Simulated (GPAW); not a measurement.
# PrO2 (Fm-3m) in GPAW: further runs, part 2 of 3

GPAW 26.7.0. The steps go on from the part before.

### 3 Band structure, PBE, collinear spin, ferromagnetic start, spin-orbit coupling

Contents of run.py:

```python
import numpy as np
from ase.dft.bandgap import bandgap
from ase.io import read, write
from ase.units import GPa
from gpaw import GPAW, PW
from gpaw.spinorbit import soc_eigenstates

atoms = read('PrO2.cif')
atoms.set_initial_magnetic_moments([2.0, 0.0, 0.0])

calc = GPAW(mode=PW(800),
            xc='PBE',
            kpts={'size': (6, 6, 6), 'gamma': True},
            occupations={'name': 'fermi-dirac', 'width': 0.05},
            nbands=27,
            convergence={'density': 1e-05, 'energy': 1e-05},
            maxiter=150,
            txt='gpaw.txt')
atoms.calc = calc
energy = atoms.get_potential_energy()
forces = atoms.get_forces()
stress = atoms.get_stress()
calc.write('gs.gpw')
write('result.traj', atoms)
print(f'Energy: {energy:.6f} eV')
print('Forces (eV/A):')
print(forces.round(4))
print('Stress (GPa):', (stress / GPa).round(3))
print('Moments:', calc.get_magnetic_moments().round(3))
print('Fermi level:', round(calc.get_fermi_level(), 4), 'eV')
print(f'Gap: {bandgap(calc)[0]:.4f} eV, direct: {bandgap(calc, direct=True)[0]:.4f} eV')

path = atoms.cell.bandpath('GXWKGLUWLK,UX', npoints=100, eps=1e-4)
bs_calc = calc.fixed_density(kpts=path, symmetry='off', nbands=39,
                             convergence={'bands': 'CBM+6.0', 'eigenstates': 1e-6}, txt='bands.txt')
bs = bs_calc.band_structure()
bs.write('bs.json')
print(f'Gap on the path: {bandgap(bs_calc)[0]:.4f} eV')

soc = soc_eigenstates(bs_calc, theta=0, phi=0)
np.savetxt('soc_bands.dat', soc.eigenvalues(), fmt='%.4f')
mesh = soc_eigenstates('gs.gpw', theta=0, phi=0)
np.savetxt('soc_mesh.dat', mesh.eigenvalues(), fmt='%.4f')
print('Fermi level with spin-orbit coupling:', round(mesh.fermi_level, 4), 'eV')
```

Contents of PrO2.cif:

```cif
data_PrO2
_cell_length_a 3.80494159
_cell_length_b 3.80494159
_cell_length_c 3.80494159
_cell_angle_alpha 60.00000000
_cell_angle_beta 60.00000000
_cell_angle_gamma 60.00000000
_space_group_name_H-M_alt 'P1'
_space_group_name_Hall 'P 1'
_space_group_IT_number 1
loop_
_space_group_symop_operation_xyz
'x,y,z'
loop_
_atom_site_label
_atom_site_type_symbol
_atom_site_symmetry_multiplicity
_atom_site_Wyckoff_symbol
_atom_site_fract_x
_atom_site_fract_y
_atom_site_fract_z
_atom_site_occupancy
Pr1 Pr 1 a 0.0000000000 0.0000000000 0.0000000000 1
O1 O 1 a 0.7500000000 0.7500000000 0.7500000000 1
O2 O 1 a 0.2500000000 0.2500000000 0.2500000000 1
```

Potentials or basis: GPAW PAW data sets (gpaw-data 1.2.1), pw.

The run is started by

```bash
OMP_NUM_THREADS=1 python run.py
```

gpaw.txt:

```text
__  _  _
 | _ |_)|_||  |
 |__||  | ||/\| - 26.7.0

Input parameters:
  mode=PW(ecut=800.0),
  convergence={'density': 1e-05, 'energy': 1e-05},
  kpts=MonkhorstPack(size=(6, 6, 6), gamma=True),
  maxiter=150,
  nbands=27,
  occupations=Occupations(name='fermi-dirac', width=0.05),
  xc=XC(name='PBE')

Diagonalizing LCAO Hamiltonian
Converting LCAO to pw mode

                       O

            O
       Pr

Atoms  # Å, Bohr magnetons
|   | symbol |        x |        y |        z |    initial magnetic moments |
|---|--------|----------|----------|----------|-----------------------------|
| 0 |     Pr | 0.000000 | 0.000000 | 0.000000 | ( 0.0000,  0.0000,  2.0000) |
| 1 |      O | 5.707412 | 3.295176 | 2.330041 | ( 0.0000,  0.0000,  0.0000) |
| 2 |      O | 1.902471 | 1.098392 | 0.776680 | ( 0.0000,  0.0000,  0.0000) |

Unit cell  # Å
| periodic |        x |        y |        z |  lengths |    angles |
|----------|----------|----------|----------|----------|-----------|
|      yes | 3.804942 | 0.000000 | 0.000000 | 3.804942 | 60.000000 |
|      yes | 1.902471 | 3.295176 | 0.000000 | 3.804942 | 60.000000 |
|      yes | 1.902471 | 1.098392 | 3.106722 | 3.804942 | 60.000000 |

Number of symmetries: 48
Symmetry operations  # r_c * U_cc + t_c -> r_c
|    | kind |            matrix            |
|----|------|------------------------------|
|  0 |  σ   |  1, 0, 0,  1, 0,-1,  1,-1, 0 |
|  1 |  C2  |  1, 0, 0,  1,-1, 0,  1, 0,-1 |
|  2 |  E   |  1, 0, 0,  0, 1, 0,  0, 0, 1 |
|  3 |  σ   |  1, 0, 0,  0, 0, 1,  0, 1, 0 |
|  4 |  C4  |  1, 0,-1,  1, 0, 0,  1,-1, 0 |
|  5 |  S6  |  1, 0,-1,  1,-1, 0,  1, 0, 0 |
|  6 |  σ   |  1, 0,-1,  0, 1,-1,  0, 0,-1 |
|  7 |  C3  |  1, 0,-1,  0, 0,-1,  0, 1,-1 |
|  8 |  S6  |  1,-1, 0,  1, 0, 0,  1, 0,-1 |
|  9 |  C4  |  1,-1, 0,  1, 0,-1,  1, 0, 0 |
| 10 |  C3  |  1,-1, 0,  0,-1, 1,  0,-1, 0 |
| 11 |  σ   |  1,-1, 0,  0,-1, 0,  0,-1, 1 |
| 12 |  σ   |  0, 1, 0,  1, 0, 0,  0, 0, 1 |
| 13 |  C4  |  0, 1, 0,  0, 1,-1, -1, 1, 0 |
| 14 |  C3  |  0, 1, 0,  0, 0, 1,  1, 0, 0 |
| 15 |  S6  |  0, 1, 0, -1, 1, 0,  0, 1,-1 |
| 16 |  C2  |  0, 1,-1,  1, 0,-1,  0, 0,-1 |
| 17 |  σ   |  0, 1,-1,  0, 1, 0, -1, 1, 0 |
| 18 |  S4  |  0, 1,-1,  0, 0,-1,  1, 0,-1 |
| 19 |  C4  |  0, 1,-1, -1, 1, 0,  0, 1, 0 |
| 20 |  C3  |  0, 0, 1,  1, 0, 0,  0, 1, 0 |
| 21 |  σ   |  0, 0, 1,  0, 1, 0,  1, 0, 0 |
[... 157 lines left out ...]
- Maximum integral of absolute [eigenst]ate change: 4e-08 eV^2 / valence electron
maximum number of iterations: 150

SCF iterations
|iter     | |      energy | eigst |  dens |  magmom |
|---------|-|-------------|-------|-------|---------|
|iter:   1| |  -40.819198 | +0.13 |       |  +2.0014|
|iter:   2| |  -34.651918 | -1.56 | -0.55 |  +1.9099|
|iter:   3| |  -55.025935 | +0.64 | -0.61 |  +1.3279|
|iter:   4| |  -27.127762 | -0.38 | -0.08 |  +1.2088|
|iter:   5| |  -26.236631 | -2.21 | -1.00 |  +1.1245|
|iter:   6| |  -25.504113 | -1.78 | -1.14 |  +1.0161|
|iter:   7| |  -25.243954 | -2.49 | -1.36 |  +1.0039|
|iter:   8| |  -25.220860 | -3.37 | -1.54 |  +0.9951|
|iter:   9| |  -25.112717 | -2.76 | -1.58 |  +0.9962|
|iter:  10| |  -25.087124 | -2.95 | -1.86 |  +0.9966|
|iter:  11| |  -25.087262 | -4.62 | -2.37 |  +0.9966|
|iter:  12| |  -25.087576 | -4.84 | -2.56 |  +0.9980|
|iter:  13| |  -25.087429 | -5.58 | -2.75 |  +0.9990|
|iter:  14| |  -25.087355c| -5.02 | -3.01 |  +0.9997|
|iter:  15| |  -25.087343c| -6.32 | -3.38 |  +0.9997|
|iter:  16| |  -25.087344c| -7.57c| -3.94 |  +1.0000|
|iter:  17| |  -25.087344c| -8.04c| -4.83 |  +1.0000|
|iter:  18| |  -25.087344c| -8.75c| -5.23c|  +1.0000|

Converged in 18 steps
Energy contributions relative to reference atoms: (reference = -255441.251791)

Energy contributions:
  Kinetic:         -70.207271
  Coulomb:          50.549242
  Zero:              4.749130
  External:          0.000000
  Xc:              -10.138222
  Entropy:          -0.080449
  Spinorbit:         0.000000
  ----------------------------
  Free energy:     -25.127569
  Extrapolated:    -25.087344

dipole moment: (-49.183840, -28.396303, -20.079218)  # |e|*Ang

Total magnetic moment: (0.000000, 0.000000, 1.000006)

Local magnetic moments
|        x |        y |         z |
|----------|----------|-----------|
| 0.000000 | 0.000000 |  1.157663 |  # Pr   0
| 0.000000 | 0.000000 | -0.072498 |  # O    1
| 0.000000 | 0.000000 | -0.072498 |  # O    2

Fermi level: 9.863
Eigenvalues  # (at kpt = [0.000, 0.000, 0.000])
| band index |      eig [eV] | occ [0-1] |      eig [eV] | occ [0-1] |
|------------|---------------|-----------|---------------|-----------|
|          0 |       -25.510 |     1.000 |       -24.955 |     1.000 |
|        ... |               |           |               |           |
|          4 |        -6.756 |     1.000 |        -6.331 |     1.000 |
|          5 |        -6.723 |     1.000 |        -6.331 |     1.000 |
|          6 |         4.703 |     1.000 |         4.621 |     1.000 |
|          7 |         4.703 |     1.000 |         4.621 |     1.000 |
|          8 |         4.703 |     1.000 |         4.621 |     1.000 |
|          9 |         7.869 |     1.000 |         7.937 |     1.000 |
[... 8 lines left out ...]
|         18 |        10.807 |     0.000 |        11.497 |     0.000 |
|         19 |        14.710 |     0.000 |        14.943 |     0.000 |
|        ... |               |           |               |           |
|         26 |        24.627 |     0.000 |        24.730 |     0.000 |

No gap
No difference between direct/indirect transitions

Forces  # eV/Ang
|        x |        y |        z |
|----------|----------|----------|
| -0.00000 |  0.00000 | -0.00000 |  # Pr   0
|  0.00000 |  0.00000 | -0.00000 |  # O    1
| -0.00000 | -0.00000 |  0.00000 |  # O    2

Stress tensor  # eV/Ang^3
|         x |         y |         z |
|-----------|-----------|-----------|
| -0.034478 |  0.000000 |  0.000000 |
|  0.000000 | -0.034478 |  0.000000 |
|  0.000000 | -0.000000 | -0.034478 |

# Writing to gs.gpw (mode='')
```

bands.txt:

```text
Diagonalizing LCAO Hamiltonian
Converting LCAO to pw mode
convergence criteria:
- Maximum integral of absolute [eigenst]ate change: 1e-06 eV^2 / valence electron
maximum number of iterations: 150

SCF iterations
|iter     | |      energy | eigst |  dens |  magmom |
[... 106 lines left out ...]
         [0.3875    , 0.3875    , 0.725     ],
         [0.375     , 0.375     , 0.75      ],
         [0.625     , 0.25      , 0.625     ],
         [0.60416667, 0.20833333, 0.60416667],
         [0.58333333, 0.16666667, 0.58333333],
         [0.5625    , 0.125     , 0.5625    ],
         [0.54166667, 0.08333333, 0.54166667],
         [0.52083333, 0.04166667, 0.52083333],
         [0.5       , 0.        , 0.5       ]])),
  maxiter=150,
  nbands=39,
  occupations=Occupations(name='fermi-dirac', width=0.05),
  symmetry=Symmetry(point_group=False, time_reversal=False),
  xc=XC(name='PBE')
```

Run time: 2.1 min. Hardware: 1 thread of Intel Xeon Platinum 8488C (Sapphire Rapids), shared host; peak memory 0.64 GiB.

What came out:

* Free energy: -25.1276 eV
* Pressure: 5.5 GPa
* Band gap along the path: none (metal or under the smearing width)
* Net moment: 1.00 μB per cell
* Site moments: Pr +1.16; O -0.07 μB

Levels at the corners of the path, in eV from the Fermi level:
```tsv
point	band 22	band 23	band 24	band 25	band 26	band 27	band 28	band 29
Γ	-1.89	-1.87	-1.85	0.10	0.11	0.18	0.47	0.83
X	-1.98	-1.93	-1.90	-0.13	-0.04	0.12	0.16	0.46
W	-2.01	-2.00	-1.86	-0.09	0.03	0.13	0.26	0.30
K	-2.04	-1.65	-1.54	-0.09	0.04	0.15	0.18	0.30
Γ	-1.89	-1.87	-1.85	0.10	0.11	0.18	0.47	0.83
L	-2.16	-2.04	-2.02	-0.14	0.02	0.12	0.16	0.64
U	-2.04	-1.65	-1.54	-0.08	0.02	0.12	0.19	0.36
W	-2.01	-2.00	-1.86	-0.09	0.03	0.13	0.26	0.30
L	-2.16	-2.04	-2.02	-0.14	0.02	0.12	0.16	0.64
K	-2.04	-1.65	-1.54	-0.09	0.04	0.15	0.18	0.30
U	-2.04	-1.65	-1.54	-0.08	0.02	0.12	0.19	0.36
X	-1.98	-1.93	-1.90	-0.13	-0.04	0.12	0.16	0.46
```

Caveat: one-centre terms of the f shell are cut off; the magnetic or orbital state may not be the lowest; spin-orbit coupling was added after a scalar SCF, so levels and gaps hold it while energy, forces, pressure and moments don't; this program's spin-orbit splittings come out too wide for heavy elements; without U or exact exchange the f levels are misplaced, which can close gaps and shift moments and volumes.

(Continued in part 3 of 3.)
